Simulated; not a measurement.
Turning moments in MnRh

System: MnRh, a measured crystal structure (space group Pm-3m, primitive cell doubled); the cell holds 4 atoms. The computed pressure is over 10 GPa in size, so the cell is far from the computed equilibrium volume. Source: COD entry 1522186; the sample's temperature and pressure aren't taken into account, and it need not be the stable phase.

```
Rh Mn
1.0
     6.08800    0.00000    0.00000
     0.00000    3.04400    0.00000
     0.00000    0.00000    3.04400
Rh Mn
2 2
Direct
  0.25000 0.50000 0.50000
  0.75000 0.50000 0.50000
  0.00000 0.00000 0.00000
  0.50000 0.00000 0.00000
```

Site labels below count the atoms in this order, from 1.

Theory: development build ahead of 0.2.0, DFT, PBEsol, PAW, plane waves, scalar-relativistic.

- Plane-wave cutoff: 420 eV
- k-point mesh: 3×6×6 (Γ-centred)
- Occupations: Fermi–Dirac smearing, 0.05 eV
- Valence electrons: 64

Site moments are integrals over atomic spheres and don't add up to the total.

The mesh is too coarse to rank close states of a metal with certainty: differences of some tens of meV/atom may change, at times in sign.

Spins are non-collinear (locally collinear form of the functional); moments are vectors (x, y, z) in μB. Without spin–orbit coupling a common rotation of all moments costs nothing, so only their relative directions matter.

With 11 runs in all, an end need not be the lowest state of the cell.

Command:
```sh
dft run input.yaml --threads 4 --pin off --max-ram 9216MiB --backend cpu --events-out ev --progress --plain --runs-dir out
```

Machine: 4 threads of Arm Neoverse V2 (shared host).

A converged run took 12 to 230 s.

```tsv
starting vectors	settings	outcome	final moments	F − F(lowest) (meV/atom)
Rh1 (0.00, 0.00, 1.00), Rh2 (0.00, 0.00, 1.00), Mn3 (0.00, 0.00, 4.50), Mn4 (0.00, 0.00, 4.50)	parallel moments along z	converged in 20 iterations	Rh1 (0.00, 0.00, 0.60), Rh2 (0.00, 0.00, 0.60), Mn3 (0.00, 0.00, 3.45), Mn4 (0.00, 0.00, 3.45) μB (all parallel), no gap	0.0
Rh1 (0.00, 0.00, 1.00), Rh2 (0.00, 0.00, 1.00), Mn3 (0.00, 0.00, -4.50), Mn4 (0.00, 0.00, -4.50)	opposed moments ++-- along z	converged in 17 iterations	Rh1 (0.00, 0.00, -0.60), Rh2 (0.00, 0.00, -0.60), Mn3 (0.00, 0.00, -3.45), Mn4 (0.00, 0.00, -3.45) μB (all parallel), no gap	0.0
Rh1 (1.00, 0.00, 0.00), Rh2 (-1.00, 0.00, 0.00), Mn3 (-0.01, -4.50, 0.00), Mn4 (0.00, 4.50, 0.00)	flat spiral with wave vector (1 0 0) of the cell	converged in 25 iterations	Mn3 (-0.01, -3.55, 0.00), Mn4 (0.01, 3.55, 0.00) μB (collinear, opposed), no gap	50.9
Rh1 (0.58, 0.58, 0.58), Rh2 (0.58, -0.58, -0.58), Mn3 (-2.60, 2.60, -2.60), Mn4 (-2.60, -2.60, 2.60)	four moments along the body diagonals	converged in 43 iterations	Rh1 (-0.60, 0.00, 0.00), Rh2 (-0.60, 0.00, 0.00), Mn3 (-3.45, 0.00, 0.00), Mn4 (-3.45, 0.00, 0.00) μB (all parallel), no gap	0.7
Rh1 (-0.05, -0.93, 0.37), Rh2 (-0.49, -0.74, 0.45), Mn3 (0.55, 4.44, 0.53), Mn4 (3.93, 1.10, 1.90)	moments in random directions	converged in 32 iterations	Rh1 (0.36, 0.43, 0.21), Rh2 (0.36, 0.43, 0.21), Mn3 (2.05, 2.48, 1.24), Mn4 (2.05, 2.48, 1.23) μB (all parallel), no gap	0.7
Rh1 (0.34, 0.00, 0.94), Rh2 (0.34, 0.00, 0.94), Mn3 (1.54, 0.00, -4.23), Mn4 (1.54, 0.00, -4.23)	moments ++-- canted by 20 degrees	converged in 15 iterations	Rh1 (0.22, 0.00, -0.56), Rh2 (0.22, 0.00, -0.56), Mn3 (1.27, 0.00, -3.20), Mn4 (1.27, 0.00, -3.20) μB (all parallel), no gap	0.7
Rh1 (0.43, 0.20, 0.88), Rh2 (0.59, 0.43, 0.69), Mn3 (-0.08, -4.24, 1.50), Mn4 (1.01, -2.13, 3.83)	moments in random directions	converged in 26 iterations	Rh1 (0.08, -0.45, 0.39), Rh2 (0.08, -0.45, 0.39), Mn3 (0.44, -2.56, 2.26), Mn4 (0.44, -2.56, 2.26) μB (all parallel), no gap	0.7
Rh1 (0.00, 0.00, 1.00), Rh2 (0.00, 0.00, -1.00), Mn3 (0.00, 0.00, -4.50), Mn4 (0.00, 0.00, 4.50)	opposed moments +--+ along z	converged in 15 iterations	Mn3 (0.00, 0.00, -3.55), Mn4 (0.00, 0.00, 3.55) μB (collinear, opposed), no gap	50.2
Rh1 (0.00, 0.00, 1.00), Rh2 (0.00, 0.00, -1.00), Mn3 (0.00, 0.00, 4.50), Mn4 (0.00, 0.00, -4.50)	opposed moments +-+- along z	converged in 15 iterations	Mn3 (0.00, 0.00, 3.55), Mn4 (0.00, 0.00, -3.55) μB (collinear, opposed), no gap	50.2
Rh1 (0.26, 0.00, 0.97), Rh2 (-0.26, 0.00, 0.97), Mn3 (1.16, 0.00, 4.35), Mn4 (-1.16, 0.00, 4.35)	parallel moments fanned out by 15 degrees	converged in 22 iterations	Rh1 (0.00, 0.00, 0.60), Rh2 (0.00, 0.00, 0.60), Mn3 (0.00, 0.00, 3.45), Mn4 (0.00, 0.00, 3.45) μB (all parallel), no gap	0.7
Rh1 (-0.99, 0.12, -0.10), Rh2 (0.57, -0.38, 0.72), Mn3 (-4.43, -0.37, -0.67), Mn4 (3.03, 0.52, 3.28)	moments in random directions, preconditioner LDOS	converged in 48 iterations	Rh1 (-0.28, 0.02, 0.53), Rh2 (-0.28, 0.02, 0.53), Mn3 (-1.63, 0.12, 3.03), Mn4 (-1.63, 0.12, 3.03) μB (all parallel), no gap	0.7
```

The ends span 50.9 meV/atom.
